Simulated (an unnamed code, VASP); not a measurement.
## CaZn5: VASP beside the unnamed code

Aim: how closely do two programs agree when they are given the same cell, functional and k mesh? The cell is taken from a series of runs on this material, whose earlier steps may have relaxed, scaled, displaced or heated it; both programs get it as it stands.

Main program and level: unnamed code; plane waves, with VASP 6.6.1 beside it; r2SCAN and r2SCAN with rVV10.

### 1. The structure

The structure is hexagonal, space group P6/mmm (No. 191). Conventional cell: a = 5.307 Å, b = 5.307 Å, c = 4.194 Å, α = 90.00°, β = 90.00°, γ = 120.00°. Ca has 18 Zn at 3.06 to 3.38 Å nearest. Nearest to Zn lie 8 Zn at 2.60 to 2.65 Å and 4 Ca at 3.38 Å. Nearest to Zn lie 9 Zn at 2.60 to 3.06 Å and 3 Ca at 3.06 Å. Farther neighbours are not listed.

Structure file:

```cif
data_structure
_symmetry_space_group_name_H-M 'P6/mmm'
_symmetry_Int_Tables_number 191
_cell_length_a 5.3070
_cell_length_b 5.3070
_cell_length_c 4.1945
_cell_angle_alpha 90.000
_cell_angle_beta 90.000
_cell_angle_gamma 120.000
_cell_volume 102.31
loop_
_atom_site_label
_atom_site_type_symbol
_atom_site_symmetry_multiplicity
_atom_site_Wyckoff_symbol
_atom_site_fract_x
_atom_site_fract_y
_atom_site_fract_z
_atom_site_occupancy
Ca1 Ca 1 a 0.00000 0.00000 0.00000 1
Zn1 Zn 3 g 0.50000 0.00000 0.50000 1
Zn2 Zn 2 c 0.33333 0.66667 0.00000 1
```

### 2. The unnamed code: relaxation of cell and atoms, r2SCAN

The unnamed code runs on its default PAW (the set named soft_2) files.

The relaxed volume is the usual yardstick between codes: in a stiff, nearly cubic crystal its relative difference is about their pressure difference at one cell divided by the bulk modulus.

Input file input.yaml:

```yaml
crystal:
  lattice:
    - [5.3070165992, 0.0, 0.0]
    - [-2.6535082996, 4.5960111932, 0.0]
    - [0.0, 0.0, 4.19445313]
  atoms:
    - { symbol: Ca, position: [0.0, 0.0, 0.0] }
    - { symbol: Zn, position: [0.5, 0.0, 0.5] }
    - { symbol: Zn, position: [0.5, 0.5, 0.5] }
    - { symbol: Zn, position: [0.0, 0.5, 0.5] }
    - { symbol: Zn, position: [0.33333333, 0.66666667, 0.0] }
    - { symbol: Zn, position: [0.66666667, 0.33333333, 0.0] }
kpoints:
  mp_grid: { grid: [6, 6, 8] }
hamiltonian:
  xc: r2scan
scf:
  occupations: { method: gaussian, width: 0.1 }
output:
  forces: true
  stress: true
  eigenvalues: true
relax:
  adjacent_minimum: "off"
  f_tol: 0.005
  max_steps: 60
  cell: { stress_tol: 0.03 }
```

The run is started by

```bash
$ dft run input.yaml --threads 8 --pin off --max-ram 16384MiB --backend cpu --events-out ev --progress --plain --runs-dir out
```

Numbers of over 12 decimals in the logs are rounded to 6 here.

Log:

```text
Engine: dft, aarch64-unknown-linux-gnu
Pseudopotentials: kind: paw
Pseudopotential: Ca, paw, valence charge 10, recommended cutoff 500 eV (meta_gga), Ca.paw
Pseudopotential: Zn, paw, valence charge 12, recommended cutoff 500 eV (meta_gga), Zn.paw
Functional definition: r2SCAN
  parameter k0 = 0.174
  parameter k1 = 0.065
  parameter a1 = 4.9479
  exchange = r2scan_x(k0 = k0, k1 = k1, a1 = a1)
  correlation = r2scan_c
Crystal: 6 atoms, lattice volume = 102.307 Å³
Basis set: ecut = 500 eV, 2595 PW (Γ), exchange–correlation on 160×160×128 points (64 copies of the dense FFT grid, shifted against one another)
Bands: 42, of which v1, the nominal top of the filled ones, is band 35 counted from 1 (34 counted from 0)
Symmetry: 24 space group operations
Space group: P6/mmm (ITA 191), of the structure as read, at distance tolerance 4.7e-5 Å
k-points: 35 of 288
Non-local potential: Ca, projectors of the file, l = 0: 3, l = 1: 2, l = 2: 2
Non-local potential: Zn, projectors of the file, l = 0: 2, l = 1: 2, l = 2: 3, l = 3: 1
PAW form: soft (Blöchl's): semilocal exchange-correlation on the pseudo side does not see the compensation charge
PAW frozen core: Ca, regenerated for the run's functional (the file was generated under x = pbe(κ = 0.804, μ = 0.219515), c = pbe(β = 0.066725))
PAW frozen core: Zn, regenerated for the run's functional (the file was generated under x = pbe(κ = 0.804, μ = 0.219515), c = pbe(β = 0.066725))
PAW one-centre angular grid: Ca, 302 points (default); XC on 160 Gauss nodes
PAW one-centre angular grid: Zn, 590 points (default); XC on 261 of its mesh's 2673 points in the sphere
Initial density: superposition of atomic densities (neutral atoms: chi_scale 0, normalization atom), corrected by the library's trained network
Initial wavefunctions: pseudopotential atomic-orbital guess
Functional: x = r2scan, c = r2scan; τ floored in thin density (d = 2e-4 eV/Å³)
SCF iter   1: F=—  HF=-18451.630742 eV  |F-HF|=—  |Δ(HF+E_count)|=         —  Δρ=2.03e-2  dr2=2.77e-1  dr2_τ=9.06e-3  ethr=1.77e-3  ⟨swp⟩=9.0  Hψ=6828  notcnv=0  defer=4
preconditioner: auto → Kerker (q_TF=auto, 2.561 Å⁻¹)  [metal: Δε(μ)=0.045 eV  Ē_g=11.880 eV  σ=0.100 eV  W_gap=0.25  n_scr=26 (ndim 8)  ℏωp=30.3 eV  f_vac=0.000  D(μ)=2.69/eV (n_scr^D=20)]
SCF iter   2: F=—  HF=-18451.630646 eV  |F-HF|=—  |Δ(HF+E_count)|=   9.52e-5  Δρ=2.80e-3  dr2=2.48e-2  dr2_τ=1.00e-3  ethr=3.96e-4  ⟨swp⟩=2.1  Hψ=3024  notcnv=0  defer=63
SCF iter   3: F=—  HF=-18451.618589 eV  |F-HF|=—  |Δ(HF+E_count)|=   1.21e-2  Δρ=4.03e-3  dr2=2.77e-2  dr2_τ=7.58e-5  ethr=3.54e-5  ⟨swp⟩=2.0  Hψ=2661  notcnv=0  defer=63
SCF iter   4: F=—  HF=-18451.612490 eV  |F-HF|=—  |Δ(HF+E_count)|=   6.10e-3  Δρ=1.43e-3  dr2=6.62e-3  dr2_τ=3.96e-5  ethr=3.54e-5  ⟨swp⟩=2.3  Hψ=1918  notcnv=0  defer=63
SCF iter   5: F=—  HF=-18451.611155 eV  |F-HF|=—  |Δ(HF+E_count)|=   1.33e-3  Δρ=5.90e-4  dr2=8.45e-4  dr2_τ=6.46e-6  ethr=9.45e-6  ⟨swp⟩=2.3  Hψ=2230  notcnv=0  defer=63
SCF iter   6: F=—  HF=-18451.611012 eV  |F-HF|=—  |Δ(HF+E_count)|=   1.43e-4  Δρ=2.05e-4  dr2=4.87e-5  dr2_τ=5.81e-7  ethr=1.21e-6  ⟨swp⟩=2.1  Hψ=1968  notcnv=0  defer=62
SCF iter   7: F=—  HF=-18451.611027 eV  |F-HF|=—  |Δ(HF+E_count)|=   1.46e-5  Δρ=1.67e-4  dr2=1.71e-5  dr2_τ=1.70e-7  ethr=6.95e-8  ⟨swp⟩=2.0  Hψ=2610  notcnv=0  defer=62
SCF iter   8: F=—  HF=-18451.611018 eV  |F-HF|=—  |Δ(HF+E_count)|=   8.93e-6  Δρ=2.75e-5  dr2=1.48e-6  dr2_τ=1.20e-8  ethr=2.45e-8  ⟨swp⟩=2.0  Hψ=2528  notcnv=0  defer=62
SCF iter   9: F=—  HF=-18451.611019 eV  |F-HF|=—  |Δ(HF+E_count)|=   9.92e-7  Δρ=1.23e-5  dr2=3.15e-7  dr2_τ=4.49e-9  ethr=2.12e-9  ⟨swp⟩=2.0  Hψ=2637  notcnv=0  defer=62
SCF iter  10: F=-18451.611019 eV  HF=-18451.611019 eV  |F-HF|=8.50e-9  |Δ(HF+E_count)|=   3.37e-7  Δρ=3.49e-6  dr2=1.55e-8  dr2_τ=5.64e-10  ethr=1.43e-10  ⟨swp⟩=10.5  Hψ=7162  notcnv=0
SCF 1 converged in 10 iterations: F = -18451.611019 eV  dr2 = 1.55e-8
  greatest PAW one-centre occupation: 0.995 electrons in one spin orbital (limit 2), on the Ca atom at site 0 (counted from 0), in its partial waves of l = 0
relax step   1: F+E_penalty+E_count = -18451.61101916 eV  Δ(F+E_penalty+E_count) = +0.000e0 eV  max|allowed force component| = 5.108e-18 eV/Å  Δτ_max = 0.0000 Å  P = -0.199 GPa  Ω = 102.307 Å³  (10 SCF iters, dr2 threshold 1.00e-7 eV, accepted)
[...]
relax step   3: F+E_penalty+E_count = -18451.61744427 eV  Δ(F+E_penalty+E_count) = -8.522e-4 eV  max|allowed force component| = 1.156e-17 eV/Å  Δτ_max = 0.0000 Å  P = +0.053 GPa  Ω = 102.138 Å³  energy of the carried Pulay correction = +2.895e-5 eV  (5 SCF iters, dr2 threshold 6.00e-7 eV, accepted)
[...]
relax step   4: F+E_penalty+E_count = -18451.61744095 eV  Δ(F+E_penalty+E_count) = +3.310e-6 eV  max|allowed force component| = 9.252e-18 eV/Å  Δτ_max = 0.0000 Å  P = -0.007 GPa  Ω = 102.217 Å³  energy of the carried Pulay correction = +1.281e-5 eV  (6 SCF iters, dr2 threshold 1.47e-8 eV, accepted)
[...]
relax step   5: F+E_penalty+E_count = -18451.61744442 eV  Δ(F+E_penalty+E_count) = -3.469e-6 eV  max|allowed force component| = 9.252e-18 eV/Å  Δτ_max = 0.0000 Å  P = -0.007 GPa  Ω = 102.217 Å³  stress off target by 1.05e-2 GPa  SCF on the basis re-selected at this cell (its energy is not comparable with the rows above)  (6 SCF iters)
basis re-selected at this cell: Δ(F+E_penalty+E_count) = -3.469e-6 eV, ΔP = -0.000 GPa vs the last step (what re-selecting the basis moved, of the pressure what is left beyond the Pulay correction that the steps carried, after the strain that the cell walked since its last selection, with what the two solves' SCF thresholds leave and, on support functions, any second-order correction that the steps lacked; it is no m [...]
SCF converged after 6 iterations
Free energy (F): -18451.617444 eV
Harris-Foulkes:  -18451.617444 eV  (|F-HF|=1.82e-11)
Internal energy: -18451.609049 eV  (E = F + TS)
E sigma→0 (E₀):  -18451.613247 eV
Entropy (-TS):   -0.008395 eV (-1.399 meV/atom)
Fermi energy:    10.131260 eV
--- Per-component energies (eV) ---
  E_band       = 56.348782
  E_kinetic    = 932.763817
  E_local      = -9133.137627  (includes V_loc(G=0)·N_el)
  E_nonlocal   = 3124.806502
  E_hartree    = 3822.210612
  E_xc         = -762.024059
  E_vxc        = -471.661968  (∫ρ·V_xc dr)
  E_paw        = -10087.978393  (= ΣΔE_a)
  E_vpaw       = -2069.091492  (= ΣTr[D̂ρ^β])
  E_aug_tail   = -0.000219  (compensation charges beyond the density's cutoff)
  E_vtau       = 28.248379  (kinetic-family band-sum trace: ∫τ·v_τ [+ j·A + Jᵃ·Aᵃ] dr)
  E_ewald      = -6347.115923
  E_core_change = -1.133759  (= ΣΔE_core)
  E_smearing   = -0.008395  (= −TS)
  E_closure    = 0.000000  (closes the sum)
  Σ components = -18451.617444   (vs F -18451.617444, Δ=0.00e0)
--- Forces (eV/Å), atoms counted from 1 ---
  atom   1  Ca     0.00000000    -0.00000000     0.00000000
  atom   2  Zn     0.00000000     0.00000000     0.00000000
  atom   3  Zn    -0.00000000     0.00000000     0.00000000
  atom   4  Zn     0.00000000     0.00000000     0.00000000
  atom   5  Zn     0.00000000     0.00000000     0.00000000
  atom   6  Zn     0.00000000    -0.00000000     0.00000000
  max |Σ_I F_I| component: 4.63e-18 eV/Å
--- Stress (GPa, compression-positive) ---
       -0.005098      -0.000000       0.000000
       -0.000000      -0.005098       0.000000
        0.000000       0.000000      -0.010495
  P = ⅓ Tr σ = -0.0069 GPa (-0.069 kbar)
--- Band table (eV; the first three rows and the last of 35) ---
  k-point 0: bands = [... 31 lower, 7.7296, 7.7296, 8.8925, 9.5756, 9.5756, 10.5247, 13.7561, 14.1726, ... 3 higher]
  k-point 1: bands = [... 31 lower, 7.5741, 7.8278, 7.8278, 9.6327, 9.6327, 11.6087, 14.1074, 14.1074, ... 3 higher]
  k-point 2: bands = [... 31 lower, 6.8516, 8.1210, 8.1210, 9.7690, 9.7690, 12.5339, 12.7614, 12.9440, ... 3 higher]
  k-point 34: bands = [... 31 lower, 5.3959, 5.3959, 7.6495, 8.0954, 12.1682, 12.1682, 12.8802, 12.8802, ... 3 higher]
--- Relaxed structure (4 steps of the walk, 4 accepted, 1 SCFs on fresh bases) ---
  F+E_penalty+E_count = -18451.61744442 eV   max|allowed force component| = 9.252e-18 eV/Å   (the final SCF, on the basis selected at the relaxed cell)
  cell:  # Å, volume = 102.2166 Å³
    - [5.334648, 0, 0.0]
    - [-2.667324, 4.619941, 0.0]
    - [0.0, 0.0, 4.147433]
  atoms:
    - { symbol: Ca, position: [0, 0, 0.0] }
    - { symbol: Zn, position: [0.5, 0, 0.5] }
    - { symbol: Zn, position: [0.5, 0.5, 0.5] }
    - { symbol: Zn, position: [0.0, 0.5, 0.5] }
    - { symbol: Zn, position: [0.333333, 0.666667, 0.0] }
    - { symbol: Zn, position: [0.666667, 0.333333, 0.0] }
```

It took 14 s on 8 threads of Arm Neoverse V2, shared host; peak memory 0.86 GiB.

### 3. VASP: relaxation of cell and atoms, r2SCAN

The same cell, functional, mesh and smearing now go to VASP, with its own data sets.

Lines of VASP's logs that name or quote its potential files are left out.

Input file INCAR:

```
SYSTEM = CaZn5
PREC = Accurate
ENCUT = 550
EDIFF = 1E-07
NELM = 120
ISMEAR = 0
SIGMA = 0.1
LREAL = .FALSE.
ALGO = Normal
METAGGA = R2SCAN
LASPH = .TRUE.
NBANDS = 43
LORBIT = 11
LWAVE = .FALSE.
LCHARG = .FALSE.
ISIF = 3
IBRION = 2
NSW = 80
EDIFFG = -0.005
GGA_COMPAT = .FALSE.
NELMIN = 4
LMIXTAU = .TRUE.
KPAR = 2
```

Input file POSCAR:

```
CaZn5
1.0
    5.3070170000      0.0000000000      0.0000000000
   -2.6535080000      4.5960110000      0.0000000000
    0.0000000000      0.0000000000      4.1944530000
Ca Zn
1 5
Direct
    0.0000000000      0.0000000000      0.0000000000
    0.5000000000      0.0000000000      0.5000000000
    0.5000000000      0.5000000000      0.5000000000
    1.0000000000      0.5000000000      0.5000000000
    0.3333333333      0.6666666667      0.0000000000
    0.6666666667      0.3333333333      0.0000000000
```

Input file KPOINTS:

```
Automatic mesh
0
Gamma
6 6 8
0 0 0
```

The projector-augmented-wave data sets are Ca_sv and Zn (PBE family, release 64).

The run is started by

```bash
$ mpirun -np 2 vasp_std
```

Log:

```text
[banner, memory and clock lines left out]
running    2 mpi-ranks, on    1 nodes
 distrk:  each k-point on    1 cores,    2 groups
 distr:  one band on    1 cores,    1 groups

 POSCAR found type information on POSCAR CaZn
 POSCAR found :  2 types and       6 ions
|                                                                             |
|               ----> ADVICE to this user running VASP <----                  |
|                                                                             |
|     You enforced a specific xc type in the INCAR file but a different       |
|     [... a line on the potential file left out ...]
|     I HOPE YOU KNOW WHAT YOU ARE DOING!                                     |
|                                                                             |

 LDA part: xc-table for (None), standard interpolation
 POSCAR, INCAR and KPOINTS ok, starting setup
 FFT: planning ... GRIDC
 FFT: planning ... GRID_SOFT
 FFT: planning ... GRID
 WAVECAR not read
 entering main loop
       N       E                     dE             d eps       ncg     rms          rms(c)
DAV:   1     0.522418028633E+03    0.52242E+03   -0.36246E+04  3010   0.255E+03
DAV:   2    -0.128664611431E+02   -0.53528E+03   -0.52271E+03  3010   0.513E+02
DAV:   3    -0.614878025701E+02   -0.48621E+02   -0.47990E+02  3212   0.162E+02
DAV:   4    -0.632235523936E+02   -0.17357E+01   -0.17234E+01  4547   0.257E+01
DAV:   5    -0.632546526953E+02   -0.31100E-01   -0.31062E-01  3710   0.283E+00    0.713E+00
DAV:   6    -0.547670960178E+02    0.84876E+01   -0.14156E+01  4050   0.463E+01    0.770E+00
DAV:   7    -0.529921593386E+02    0.17749E+01   -0.18006E+00  3195   0.140E+01    0.406E+00
DAV:   8    -0.526474013698E+02    0.34476E+00   -0.46606E-01  3299   0.721E+00    0.119E+00
DAV:   9    -0.530319348520E+02   -0.38453E+00   -0.41453E-01  3080   0.659E+00    0.367E-01
DAV:  10    -0.530911964028E+02   -0.59262E-01   -0.50558E-02  3353   0.240E+00    0.219E-01
DAV:  11    -0.530948280137E+02   -0.36316E-02   -0.36888E-03  3915   0.588E-01    0.145E-01
DAV:  12    -0.531012777017E+02   -0.64497E-02   -0.20017E-02  3066   0.971E-01    0.858E-02
DAV:  13    -0.530995834108E+02    0.16943E-02   -0.35621E-03  3299   0.435E-01    0.108E-01
DAV:  14    -0.531016359573E+02   -0.20525E-02   -0.13791E-03  3149   0.298E-01    0.566E-02
DAV:  15    -0.531021489335E+02   -0.51298E-03   -0.15111E-03  3122   0.306E-01    0.172E-02
DAV:  16    -0.531022482785E+02   -0.99345E-04   -0.14965E-04  3147   0.150E-01    0.622E-03
DAV:  17    -0.531022573709E+02   -0.90924E-05   -0.95598E-06  3434   0.240E-02    0.183E-03
DAV:  18    -0.531022554160E+02    0.19549E-05   -0.16631E-06  3522   0.107E-02    0.902E-04
DAV:  19    -0.531022562482E+02   -0.83221E-06   -0.73919E-07  3111   0.726E-03    0.584E-04
DAV:  20    -0.531022562158E+02    0.32394E-07   -0.19417E-07  2595   0.253E-03
   1 F= -.53102256E+02 E0= -.53097119E+02  d E =-.531023E+02
[...]
2 F= -.53108464E+02 E0= -.53104257E+02  d E =-.620739E-02
[...]
3 F= -.53110188E+02 E0= -.53105935E+02  d E =-.793198E-02
[...]
4 F= -.53110375E+02 E0= -.53106010E+02  d E =-.811868E-02
[...]
5 F= -.53110564E+02 E0= -.53106180E+02  d E =-.188734E-03
 trial-energy change:   -0.000189  1 .order   -0.000045   -0.000140    0.000050
 step:   1.1186(harm=  0.8660)  dis= 0.00000  next Energy=   -53.110565 (dE=-0.190E-03)
 bond charge predicted
       N       E                     dE             d eps       ncg     rms          rms(c)
DAV:   1    -0.531105741616E+02   -0.10617E-04   -0.11534E-04  3518   0.125E-01    0.205E-02
DAV:   2    -0.531105541024E+02    0.20059E-04   -0.31200E-05  3419   0.752E-02    0.721E-03
DAV:   3    -0.531105565389E+02   -0.24364E-05   -0.84704E-07  3684   0.961E-03    0.382E-03
DAV:   4    -0.531105584147E+02   -0.18758E-05   -0.93362E-07  3719   0.927E-03    0.924E-04
DAV:   5    -0.531105586354E+02   -0.22068E-06   -0.13289E-07  2223   0.391E-03    0.693E-04
DAV:   6    -0.531105590689E+02   -0.43352E-06   -0.15973E-07  2681   0.273E-03    0.520E-04
DAV:   7    -0.531105591552E+02   -0.86302E-07   -0.30148E-08  1546   0.308E-03
   6 F= -.53110559E+02 E0= -.53106177E+02  d E =-.184256E-03
 curvature:  -0.15 expect dE=-0.138E-05 dE for cont linesearch -0.135E-05
 trial: gam= 0.00000 g(F)=  0.151E-45 g(S)=  0.924E-05 ort =-0.330E-04 (trialstep = 0.117E+01)
 search vector abs. value=  0.924E-05
 reached required accuracy - stopping structural energy minimisation
```

Hardware: 2 MPI ranks of Intel Xeon Platinum 8375C at 2.90GHz (Ice Lake), shared host.

From OUTCAR (step 3):

```text
ion  position               nearest neighbor table
   1  0.000  0.000  0.000-   5 3.06   6 3.06   6 3.06   5 3.06   6 3.06   5 3.06
   2  0.500  0.000  0.500-   5 2.60   6 2.60   5 2.60   6 2.60   3 2.65   3 2.65   4 2.65   4 2.65

  LATTYP: Found a hexagonal cell.
 ALAT       =     5.3070170000
 C/A-ratio  =     0.7903598198

 Subroutine GETGRP returns: Found 24 space group operations
 (whereof 24 operations were pure point group operations)

The static configuration has the point symmetry D_6h.

 Found     35 irreducible k-points:

   k-points           NKPTS =     35   k-points in BZ     NKDIM =     35   number of bands    NBANDS=     43

   dimension x,y,z NGX =    42 NGY =   42 NGZ =   32
   dimension x,y,z NGXF=    84 NGYF=   84 NGZF=   64

   ENCUT  =  550.0 eV  40.42 Ry    6.36 a.u.  10.15 10.15  8.02*2*pi/ulx,y,z

   NELECT =      70.0000    total number of electrons

 k-points in reciprocal lattice and weights: Automatic mesh
   0.00000000  0.00000000  0.00000000       0.003
   0.16666667  0.00000000  0.00000000       0.021
   0.33333333 -0.00000000  0.00000000       0.021
   0.50000000  0.00000000  0.00000000       0.010
   0.16666667  0.16666667  0.00000000       0.021
   0.33333333  0.16666667  0.00000000       0.042
   0.33333333  0.33333333  0.00000000       0.007
   0.00000000  0.00000000  0.12500000       0.007
   0.16666667  0.00000000  0.12500000       0.042
[...]
0.33333333  0.16666667  0.50000000       0.042
   0.33333333  0.33333333  0.50000000       0.007

 average (electrostatic) potential at core
       1 -50.7052       2 -42.2269       3 -42.2269       4 -42.2269       5 -42.3187
       6 -42.3187

 E-fermi :   2.9813

 k-point     1 :       0.0000    0.0000    0.0000
  band No.  band energies     occupation
    ...
     32       0.5634      2.00000
     33       0.5634      2.00000
     34       1.7783      2.00000
     35       2.4250      2.00000
     36       2.4250      2.00000
     37       3.3757      0.00000
     38       6.5751      0.00000
     39       7.0184      0.00000
     40       7.0184      0.00000
     41       8.1940      0.00000
    ...

 k-point     2 :       0.1667    0.0000    0.0000
  band No.  band energies     occupation
    ...
     31      -1.8286      2.00000
     32       0.2362      2.00000
     33       1.1413      2.00000
     34       1.9674      2.00000
     35       2.6637      1.99999
     36       3.0393      0.41186
     37       3.7780      0.00000
     38       6.7559      0.00000
     39       6.8441      0.00000
     40       6.9459      0.00000
    ...

 k-point     3 :       0.3333   -0.0000    0.0000
  band No.  band energies     occupation
    ...
     30      -3.9804      2.00000
     31      -3.1574      2.00000
     32      -0.1726      2.00000
     33       0.7348      2.00000
     34       2.4568      2.00000
     35       4.0139      0.00000
     36       4.1897      0.00000
     37       4.9369      0.00000
     38       5.5649      0.00000
     39       6.5734      0.00000
    ...

  Total        0.0159573      0.0159572      0.0252996      0.0000000      0.0000000      0.0000000
  in kB        0.2487784      0.2487783      0.3944288      0.0000000      0.0000000      0.0000000
  external PRESSURE =       0.2973285 kB  Pullay stress =       0.0000000 kB

  energy-cutoff  :      550.00
  volume of cell :      102.77
      direct lattice vectors                 reciprocal lattice vectors
     5.348317443  0.000000004  0.000000000     0.186974691  0.107949880 -0.000000000
    -2.674158214  4.631778218 -0.000000000    -0.000000000  0.215899802  0.000000000
     0.000000000 -0.000000000  4.148500476    -0.000000000  0.000000000  0.241050955

 POSITION                                       TOTAL-FORCE (eV/Angst)
 -----------------------------------------------------------------------------------
      0.00000      0.00000      0.00000         0.000000     -0.000000      0.000000
      2.67416      0.00000      2.07425         0.000000      0.000000      0.000000
      1.33708      2.31589      2.07425         0.000000      0.000000      0.000000
     -1.33708      2.31589      2.07425         0.000000     -0.000000      0.000000
      0.00000      3.08785     -0.00000         0.000000      0.000000     -0.000000
      2.67416      1.54393      4.14850        -0.000000     -0.000000      0.000000
 -----------------------------------------------------------------------------------
    total drift:                                0.000000     -0.000000     -0.000000

  FREE ENERGIE OF THE ION-ELECTRON SYSTEM (eV)
  ---------------------------------------------------
  free  energy   TOTEN  =       -53.1105591552 eV

  energy  without entropy=      -53.1017943071  energy(sigma->0) =      -53.10617673

 reached required accuracy - stopping structural energy minimisation

 total charge
# of ion       s       p       d       tot
------------------------------------------
    1        2.034   5.854   0.250   8.137
    2        0.597   0.527   9.712  10.837
    3        0.597   0.527   9.712  10.837
    4        0.597   0.527   9.712  10.837
    5        0.614   0.513   9.719  10.846
    6        0.614   0.513   9.719  10.846
--------------------------------------------------
tot          5.053   8.461  48.825  62.339

[... 3 further parts left out ...]
```

The run keeps the 24 symmetry operations of its start, so it cannot find a distortion of lower symmetry.

(Part 1 of 2 ends here.)

[Lines on the potential files, build, host, timing and source positions are cut from VASP's logs without a mark.]

[Logs are printed without paths, hosts, clocks, repeated set-up lines and the standing remarks that a program may print on its own settings, such as how far it seeks lower states.]

[Hosts, paths, dates, database ids (printed as entryN), source tags and the programs' standing remarks are cut or masked in the printed files.]

[VASP runs that did not converge can be left out without a line of their own.]
